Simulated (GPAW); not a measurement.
Runs of GPAW 26.7.0 on Rh. The structure is cubic, space group Fm-3m (No. 225). The conventional cell has a = 3.796 Å, b = 3.796 Å, c = 3.796 Å, α = 90.00°, β = 90.00°, γ = 90.00°. Rh (site symmetry m-3m) is surrounded by 12 Rh at 2.68 Å. 

| level | gap on the mesh (eV) | pressure (GPa) | relaxed volume (Å³/atom) |
| --- | --- | --- | --- |
| PBEsol+D3(BJ)+ATM | none | 0.0 | (a) |
| PBEsol+D3(BJ) | none | 0.0 | (b) |
| PBEsol+D3 | none | 0.0 | 13.29 |
| PBEsol+D4 | none | 0.0 | 13.37 |
| PBEsol | none | 0.1 | 13.60 |

Alike in all rows: task relaxation of cell and atoms; potentials or basis PAW data sets generated in the run's folder for this functional, pw; no spin polarisation; cell relaxed; k mesh 12 × 12 × 12; cutoff (eV) 600; smearing fermi-dirac 0.05 eV.

Task: Estimate the missing entries.

Result: (a) 13.36; (b) 13.27.

Caveats: the real-space grid changes only in steps as the cell moves; pairwise dispersion overbinds metals, which lowers pressure and volume (some runs).

A k mesh can miss the band edges, and the runs leave out spin-orbit coupling on Rh.

A gap of «none» marks a metal or a gap under the smearing width.

Cost: 5 timed runs behind this took 22 to 32 s of wall time each (median 29 s), on one thread of Arm Neoverse V1. Of these: PBEsol cell relaxation, 22 s; PBEsol+D3 cell relaxation, 29 s; PBEsol+D3(BJ) cell relaxation, 29 s; PBEsol+D4 cell relaxation, 32 s. Each time covers all that its run computed. The hosts were shared, so the times are rough.
